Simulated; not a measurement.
A 6-atom cell of MoWS4 (P-6m2) from a materials database, relaxed with r2SCAN+rVV10. The symmetry is P-6m2 (No. 187, hexagonal); conventional cell a = 3.171 Å, c = 12.464 Å, 18.09 Å³ an atom. Mo has 6 S at 2.40 Å; W has 6 S at 2.41 Å; S has 3 W at 2.41 Å; S has 3 Mo at 2.40 Å.

The axes x, y and z are those of this cell:
```
CELL_PARAMETERS angstrom
3.17140 0.00000 0.00000
-1.58570 2.74651 0.00000
0.00000 0.00000 12.46366
ATOMIC_POSITIONS crystal
Mo 0.33333 0.66667 0.05093
W 0.66667 0.33333 0.55093
S 0.33333 0.66667 0.67628
S 0.66667 0.33333 0.92608
S 0.66667 0.33333 0.17579
S 0.33333 0.66667 0.42559
```

Unstrained: With PBE the valence top lies at Γ and the conduction bottom at K, 0.936 eV higher; the smallest vertical gap, at K, is 1.482 eV. With r2SCAN the valence top lies at Γ and the conduction bottom at K, 0.995 eV higher; the smallest vertical gap, at K, is 1.581 eV. The HSE06 gap is indirect, 1.367 eV (Γ to K), below the direct gap of 1.915 eV at K. Meshes: PBE 12×12×2, r2SCAN 12×12×2, HSE06 6×6×2. Strains are changes of length per length, and xy shears are angles. After each strain the atoms were relaxed again with r2SCAN+rVV10 within the symmetry that the strain leaves, so tilts or polar shifts that break it weren't tested; points keep the names that they have in the unstrained zone. The values are computed, spin-unpolarised, and not measurements.

Problem. Estimate what uniaxial +5.19 % along x, other directions held does to the gap.

Solution. PBE: the gap goes from 0.936 to 0.471 eV (-0.465 eV); the edges go from Γ → K to Γ → (0.354, 0.323, -1/2). r2SCAN: the gap goes from 0.995 to 0.515 eV (-0.480 eV); the edges go from Γ → K to Γ → (0.354, 0.323, -1/2). HSE06: the gap goes from 1.367 to 0.846 eV (-0.521 eV); the edges go from Γ → K to Γ → (0.354, 0.323, -1/2).

Problem. Estimate what isotropic +4.23 % on every length does to the gap.

Solution. PBE: the gap goes from 0.936 to 0.313 eV (-0.623 eV). r2SCAN: the gap goes from 0.995 to 0.350 eV (-0.645 eV). HSE06: the gap goes from 1.367 to 0.657 eV (-0.710 eV).

Problem. Estimate what xy shear, engineering strain (angle) -0.59 % does to the gap.

Solution. PBE: the gap goes from 0.936 to 0.936 eV (0.000 eV); the edges go from Γ → K to Γ → (1/3, 0.336, 0). r2SCAN: the gap goes from 0.995 to 0.995 eV (0.000 eV); the edges go from Γ → K to Γ → (1/3, 0.336, 0). HSE06: the gap goes from 1.367 to 1.368 eV (+0.001 eV); the edges go from Γ → K to Γ → (1/3, 0.336, 0).

Spin-orbit coupling is left out, which matters wherever the heavy atoms make up the band edges.

Where an edge lies off the special points, it is a point of the mesh or the k point where a search put PBE's edge or least direct gap, reused for the other functionals, whose own edges may lie a little apart.

Coordinates of k points refer to the reciprocal vectors of the primitive cell of the runs.

The meshes of the hybrids are coarse, so their gaps aren't converged to the digits shown.

Wall-clock times with 6 atoms in the input: PBE single point (4 runs), 4.1 to 17 s each; r2SCAN single point (4 runs), 11 to 34 s each; HSE06 single point (4 runs), 69 s to 2 min each. They ran on 4 threads of Arm Neoverse V1. Launch command: `dft run input.yaml --threads 4 --pin off --max-ram 4608MiB --backend cpu --events-out ev --progress --plain --runs-dir out`. This isn't a like-for-like benchmark. The hosts were shared, so the times are rough. The program was a development build.
